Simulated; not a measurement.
# A point defect in SnS2

The calculation used an electronic-structure code, DFT PBE, scalar-relativistic, plane waves, PAW. Settings: 420 eV cutoff, 3×3×3 k-mesh, Gaussian smearing of 0.01 eV, collinear spin in charge 0 alone.

Host crystal, relaxed:

```cif
data_structure
_symmetry_space_group_name_H-M 'P 1'
_symmetry_Int_Tables_number 1
_cell_length_a 3.7031
_cell_length_b 3.7031
_cell_length_c 6.8277
_cell_angle_alpha 90.000
_cell_angle_beta 90.000
_cell_angle_gamma 120.000
_cell_volume 81.08
loop_
_atom_site_label
_atom_site_type_symbol
_atom_site_fract_x
_atom_site_fract_y
_atom_site_fract_z
_atom_site_occupancy
Sn1 Sn 0.00000 0.00000 0.00000 1
S1 S 0.33333 0.66667 0.21645 1
S2 S 0.66667 0.33333 0.78355 1
```

Supercell of 18 atoms, rows in host cell vectors: 0 2 0; 1 0 1; 2 1 -1. Atoms relax at the host's cell, keeping the symmetry that the supercell leaves at the site. The cell is small, so energies carry finite-size errors of tenths of an eV. The host's Kohn–Sham gap is 1.53 eV. Atoms are taken from and returned to the elements' standard states. Charged cells are corrected for image charges with the computed static dielectric tensor (mean 12.3) and aligned with the host's potential at far atoms (alignment terms reach 0.07 eV). No band-filling term is added, and the Fermi level counts from the host's valence band top.

Starting moments were lost in some runs.

The defect is an interstitial at (0.000, 0.000, 0.500) of the host cell.

```tsv
charge	E_f at the valence band top (eV)	over the neutral state (eV)	moment (μB)	largest move (Å)	atoms near the site
+1	-3.11	-1.51	0.00	0.12	2 S at 2.82 Å, 2 S at 2.85 Å, 2 S at 2.86 Å, 2 Sn at 3.54 Å
0	-1.61	0.00	0.00	0.12	2 S at 2.82 Å, 2 S at 2.83 Å, 2 S at 2.84 Å, 2 Sn at 3.54 Å
```

Among the charges computed the stable one is +1 at the valence band top, changing to 0 at 1.51 eV. In charge 0 the cell has partly filled bands: a level of the defect may be part filled, the carrier may sit in the host's bands, or levels may cross between the k points, so transitions that involve it are doubtful. Other sites of the defect weren't tried.

Problem. Which element is it? Judge by the nearest distance in charge 0 and covalent radii.
A. F
B. P
C. Li
D. Cs
E. Cl

Solution. C. The nearest neighbour is S at 2.82 Å, and the summed covalent radii with S are 2.07 Å for Cl, 3.49 Å for Cs, 1.62 Å for F, 2.33 Å for Li, 2.12 Å for P, so Li fits best. Bonds can miss such sums by a tenth of an ångström or more.

Time and hardware: 6 of the runs behind this took 3.3 to 94 s of wall time each (median 21 s), on 1 to 10 threads of various Intel Xeon processors (where recorded). For example: PBE single point (18 atoms), 17 s on 4 threads; PBE relaxation (2 runs, 19 atoms), 24 to 94 s each on 4 threads. Launch command of the longest: `dft run input.yaml --threads 4 --pin off --max-ram 10240MiB --backend cpu --events-out ev --progress --plain --runs-dir out`. The times give a sense of scale, and aren't a controlled comparison. Some machines were shared, so the times are rough. The program was a development build.
